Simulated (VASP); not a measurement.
# ZrRu: single point with PBE

The system is ZrRu.

```
Zr Ru
1.0
     3.14074    0.00000    0.00000
     0.00000    3.14074    0.00000
     0.00000    0.00000    3.14074
Zr Ru
1 1
Direct
  0.50000 0.50000 0.50000
  0.00000 0.00000 0.00000
```

```json
{
 "Program": "VASP 6.6.1",
 "Task": "single point",
 "Functional": "PBE",
 "Potentials or basis": "VASP PAW PBE potentials, release 64 (Zr_sv, Ru_pv)",
 "Cutoff": "520 eV",
 "k mesh": "7 × 7 × 7",
 "Occupations": "fermi-dirac, width 0.1 eV",
 "Spin": "no spin polarisation"
}
```

```
Pressure               : 28.4 GPa
Band gap on the k mesh : none (metal or under the smearing width)
```

Levels at points of the mesh, in eV from the Fermi level:
```csv
k point,band 10,band 11,band 12,band 13,band 14,band 15,band 16,band 17
"(0.00, 0.00, 0.00)",-5.54,-1.82,-1.82,-1.82,2.00,2.00,5.51,5.51
```

It took 8.2 s on 1 thread of Intel(R) Xeon(R) 6975P-C (Granite Rapids), with other jobs on the host, peak memory 0.14 GiB.

Caveat: the pressure on the cell as given is tens of GPa.
